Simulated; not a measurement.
Strain and the gap of MgZnO2 (P3m1)

MgZnO2 (P3m1) from a database of computed structures, relaxed with r2SCAN in a plane-wave code. The symmetry is P3m1 (No. 156, trigonal); conventional cell a = 3.261 Å, c = 5.129 Å, 11.81 Å³ an atom. Mg has 4 O at 1.96–1.98 Å; Zn has 4 O at 1.98 Å; O has 3 Zn at 1.98 Å and 1 Mg at 1.98 Å; O has 3 Mg at 1.96 Å and 1 Zn at 1.98 Å.

The axes x, y and z are those of this cell:
```xyz
4
Lattice="3.2607 0.0000 0.0000 -1.6303 2.8238 0.0000 0.0000 0.0000 5.1291" Properties=species:S:1:pos:R:3 pbc="T T T"
Mg    0.0000    1.8826    2.5481
Zn    1.6303    0.9413    0.0149
O     0.0000    1.8826    4.5317
O     1.6303    0.9413    1.9941
```

Unstrained: The PBE gap is direct at Γ: 1.823 eV. The r2SCAN gap is direct at Γ: 2.313 eV. HSE06 gives a direct gap of 3.537 eV at Γ. Meshes: PBE 12×12×6, r2SCAN 12×12×6, HSE06 6×6×4. Strains are changes of length per length. After each strain the atoms were relaxed again with r2SCAN within the symmetry that the strain leaves, so tilts or polar shifts that break it weren't tested; points keep the names that they have in the unstrained zone. Calculated for a static, non-magnetic cell.

Changes of the least gap in eV (an overlap counts as a negative gap):
```
                            strain  volume change (%)  space group     PBE  r2SCAN   HSE06  energy rise, r2SCAN (meV/atom)
          uniaxial +0.73 % along x               +0.7           Cm  -0.028  -0.028  -0.033                             0.4
 isotropic -3.98 % on every length              -11.5         P3m1  +0.295  +0.307  +0.392                            82.2
biaxial -1.18 % in x and y, z held               -2.3         P3m1  +0.049  +0.052  +0.065                             3.4
          uniaxial +3.36 % along y               +3.4           Cm  -0.129  -0.131  -0.157                             8.4
```

Uniaxial +0.73 % along x, other directions held. HSE06: the gap goes from 3.537 to 3.504 eV (-0.033 eV); with r2SCAN the top three valence levels at Γ, grouped 2+1 from the top over 258 meV, become 1+1+1 over 255 meV. Stress change with r2SCAN, compression positive: xx -1.49, yy -0.82, zz -0.76 GPa.

Isotropic -3.98 % on every length. HSE06: the gap goes from 3.537 to 3.929 eV (+0.392 eV); with r2SCAN the top three valence levels at Γ, grouped 2+1 from the top over 258 meV, become 2+1 over 390 meV. Stress change with r2SCAN, compression positive: xx +22.35, yy +22.35, zz +20.10 GPa. For HSE06, dE_g/d ln V = -3.2 eV over this step.

Biaxial -1.18 % in x and y, z held. HSE06: the gap goes from 3.537 to 3.602 eV (+0.065 eV); with r2SCAN the top three valence levels at Γ, grouped 2+1 from the top over 258 meV, become 2+1 over 307 meV. Stress change with r2SCAN, compression positive: xx +4.02, yy +4.02, zz +2.55 GPa.

Uniaxial +3.36 % along y, other directions held. HSE06: the gap goes from 3.537 to 3.380 eV (-0.157 eV); with r2SCAN the top three valence levels at Γ, grouped 2+1 from the top over 258 meV, become 1+1+1 over 249 meV. Stress change with r2SCAN, compression positive: xx -3.40, yy -6.75, zz -3.20 GPa.

The meshes of the hybrids are coarse, so their gaps aren't converged to the digits shown.

The splittings at Γ are without spin-orbit coupling, which regroups them where it is of like size or larger.

Wall time of the runs with 4 atoms in the input: PBE single point (5 runs), 3.2 to 7.6 s each; r2SCAN single point (5 runs), 5.9 to 19 s each; HSE06 single point (5 runs), 29 to 54 s each. They ran on 4 threads of Arm Neoverse V1. Launch command: `dft run input.yaml --threads 4 --pin off --max-ram 4608MiB --backend cpu --events-out ev --progress --plain --runs-dir out`. Each time covers all that its run computed. The hosts were shared, so the times are rough. The program was a development build.
